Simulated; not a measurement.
## Deforming ScPt

```
CELL_PARAMETERS angstrom
3.28943 0.00000 0.00000
0.00000 3.28943 0.00000
0.00000 0.00000 3.28943
ATOMIC_POSITIONS crystal
Sc 0.50000 0.50000 0.50000
Pt 0.00000 0.00000 0.00000
```

Atom numbers follow the list: Sc1, Pt2.

Structure from Materials Project entry mp-892 (possibly hypothetical), not relaxed further.

Spin polarisation is left out, and whether a magnetic state lies lower isn't shown here.

Spin–orbit coupling is left out, though it moves levels of the heavy atoms by tenths of an eV or more.

Theory: DFT, PBE, all-electron LAPW, scalar-relativistic.

Numerical set-up: a Γ-centred 12×12×12 k mesh, Fermi–Dirac smearing of 0.08 eV, basis error target 1 meV/atom, no spin polarisation.

The unchanged cell is at 1.95 GPa.

In a metal, stresses and small energies carry noise from the k mesh.

x, y and z are the Cartesian axes of the cell as listed; fractional coordinates follow a strain, and an engineering shear is twice the off-diagonal strain component.

Task: With this change (xy engineering shear strain of -3 %), what becomes of the energy and stress?

Result: Energy change +3 meV/atom; stress change (xx, yy, zz, yz, xz, xy) 0.11, 0.11, 0.11, 0.00, 0.00, 1.65 GPa, compression positive.

Task: With this change (z strained by -1 % at fixed volume), what becomes of the energy and stress?

Result: Energy change under 1 meV/atom; stress change (xx, yy, zz, yz, xz, xy) -0.21, -0.21, 0.35, 0.00, 0.00, 0.00 GPa, compression positive.

With atom 2 (Pt) moved by (0.1155, 0.1155, 0.1155) Å: energy change +36 meV/atom; stress change (xx, yy, zz, yz, xz, xy) 1.69, 1.69, 1.69, 0.74, 0.74, 0.74 GPa, compression positive; change of the force on Pt2 (-0.433, -0.433, -0.433) eV/Å.

Task: What force constant does this one finite step give for Pt2 along its displacement (all its periodic images move with it)?

Result: k = −ΔF·u/|u|² = 3.75 eV/Å², so the force pulls the atom back.

Time and hardware: 4 timed runs behind this (inputs of 2 atoms) took 23 to 53 s of wall time each, on one thread of Intel Xeon 6975P-C (Granite Rapids), where recorded. Some hosts were shared, so the times are rough. The program was a development build.
